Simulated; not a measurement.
TiAu:

```
Au Ti
1.0
     3.32226    0.00000    0.00000
     0.00000    3.32226    0.00000
     0.00000    0.00000    6.10292
Au Ti
2 2
Direct
  0.50000 0.00000 0.63966
  0.00000 0.50000 0.36034
  0.50000 0.00000 0.13550
  0.00000 0.50000 0.86450
```

Measurements of this composition are mostly on another form, of space group No. 51.

Base run:

* Program: an electronic-structure code
* Functional: PBEsol
* Potentials or basis: all-electron LAPW, scalar-relativistic
* Cutoff: 244 eV
* Density cutoff: 975 eV
* Basis error allowed: 0.002 eV/atom
* k mesh: 8 × 8 × 5
* Occupations: fermi-dirac, width 0.05 eV
* Spin: no spin polarisation

Its results: pressure -3.7 GPa; largest force 0.022 eV/Å.

Problem. The run is repeated on the same cell with these changes: functional from PBEsol to LDA. What comes out?

Solution. Pressure -8.1 GPa; largest force 0.070 eV/Å.

LDA binds more tightly than PBEsol, so the same cell stands under less pressure.

Not every run made on this cell is shown here.

Wall-clock times with 4 atoms in the input: LDA band structure, 32 s; PBEsol band structure, 34 s. They ran on 2 threads of AMD EPYC 7R43 (Zen 3). Each time covers all that its run computed. The hosts were shared, and the program was a development build.
